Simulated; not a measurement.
Run this with the Python package of the program (0.2.0) and show what comes out.

The script, `alni.py`:
```python
"""Stop the SCF of AlNi from a callback once the residual is small."""

import dft

KMESH = (9, 9, 8)
SCF_TOL = 1e-08
OCCUPATIONS = "fermi_dirac"

structure = (
    dft.Lattice.from_parameters(3.877388, 3.90638, 3.09943, alpha=90, beta=90, gamma=90)
    .space_group(65, hermann_mauguin="Cmmm")
    .atom("Al", (0.0, 0.0, 0.0))
    .atom("Ni", (0.5, 0.0, 0.5))
    .primitive()
    .moments(Ni=1.5)
)

setup = structure.calculation()
setup = setup.kpoints(mesh=KMESH)
setup = setup.scf(tolerance=SCF_TOL)
setup = setup.occupations(OCCUPATIONS, width=150 * dft.meV)
setup = setup.basis(34 * dft.Ry)
setup = setup.functional(dft.Functional.PBESOL)
setup = setup.spin("collinear")

token = dft.CancelToken()


def watch(event):
    if event["event"] == "scf_iter":
        row = event["data"]
        print(f"iteration {row['iter']:2d}  Harris-Foulkes {row['harris_foulkes_ev']:.5f} eV  residual {row['dr2_ev']:.2e} eV")
        if row["dr2_ev"] < 1e-3:
            token.cancel()


try:
    setup.session().plan().execute(on_event=watch, cancel=token)
    print("finished before the stop was seen")
except dft.CancelledError:
    print("stopped by the token")
```

```console
$ python alni.py
iteration  1  Harris-Foulkes -6329.96865 eV  residual 1.01e+00 eV
iteration  2  Harris-Foulkes -6329.56823 eV  residual 4.47e-01 eV
iteration  3  Harris-Foulkes -6330.69634 eV  residual 3.44e-01 eV
iteration  4  Harris-Foulkes -6330.86472 eV  residual 7.10e-02 eV
iteration  5  Harris-Foulkes -6330.85451 eV  residual 1.29e-02 eV
iteration  6  Harris-Foulkes -6330.85392 eV  residual 7.79e-06 eV
stopped by the token
```

Caveats:
- Absolute energies stand on the zero of these potentials, so only differences at equal settings mean something. A total without «per atom» is that of the cell as typed.
- Other magnetic orders than the one started from may lie lower.
- Within a few hundredths of an angstrom the cell has the higher group P4/mmm; the lower one is a small distortion.
- This cell is a computed structure, which may not be the phase found in nature.
- Run time: 3.6 s on 1 thread of Arm Neoverse V2, on a shared host, peak memory 0.4 GiB.

(Lines on the test bed's own set-up are left out of the output.)
